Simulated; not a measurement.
Single points with PBE, PAW, spin-restricted, at the geometries given.

Problem. Rank them by the largest force on an atom, smallest first.
A.
Cs2KYF6 (420 eV, 5×5×5 mesh on the cell that ran, as a rule the primitive one, fermi-dirac 0.1 eV)
```cif
data_structure
_symmetry_space_group_name_H-M 'Fm-3m'
_symmetry_Int_Tables_number 225
_cell_length_a 9.5450
_cell_length_b 9.5450
_cell_length_c 9.5450
_cell_angle_alpha 90.000
_cell_angle_beta 90.000
_cell_angle_gamma 90.000
_cell_volume 869.60
loop_
_atom_site_label
_atom_site_type_symbol
_atom_site_symmetry_multiplicity
_atom_site_Wyckoff_symbol
_atom_site_fract_x
_atom_site_fract_y
_atom_site_fract_z
_atom_site_occupancy
F1 F 24 e 0.22500 0.00000 0.00000 1
K1 K 4 b 0.50000 0.00000 0.00000 1
Y1 Y 4 a 0.00000 0.00000 0.00000 1
Cs1 Cs 8 c 0.25000 0.75000 0.75000 1
```
B.
Rb2TiBr6 (420 eV, 4×4×4 mesh on the cell that ran, as a rule the primitive one, fermi-dirac 0.1 eV)
```
Ti Rb Br
1.0
     0.00000    5.20226    5.20226
     5.20226    0.00000    5.20226
     5.20226    5.20226    0.00000
Ti Rb Br
1 2 6
Cartesian
  0.0000 0.0000 0.0000
  2.6011 2.6011 2.6011
  7.8034 7.8034 7.8034
  2.4451 5.2023 5.2023
  5.2023 2.4451 5.2023
  7.9595 5.2023 5.2023
  5.2023 7.9595 5.2023
  5.2023 5.2023 2.4451
  5.2023 5.2023 7.9595
```
C.
YSi2Ir2 (420 eV, 9×9×9 mesh on the cell that ran, as a rule the primitive one, fermi-dirac 0.1 eV)
Space group I4/mmm (No. 139). a = 4.047 Å, b = 4.047 Å, c = 9.898 Å, α = 90.00°, β = 90.00°, γ = 90.00°
```tsv
atom	site	symmetry	x	y	z
Y	2a	4/mmm	0.0000	0.0000	0.0000
Ir	4d	-4m2	0.5000	0.0000	0.7500
Si	4e	4mm	0.5000	0.5000	0.8750
```

Solution. A (0.52 eV/Å), B (0.92 eV/Å), C (1.09 eV/Å).

Origins: YSi2Ir2, a database entry at a rescaled volume; Rb2TiBr6, a known structure type with other elements, at an estimated volume; Cs2KYF6, a database entry at a rescaled volume.

Timing: 3 timed runs behind this (inputs of 5 to 10 atoms) took 58 to 92 s of wall time each, on one thread (processor not recorded). The program was a development build.
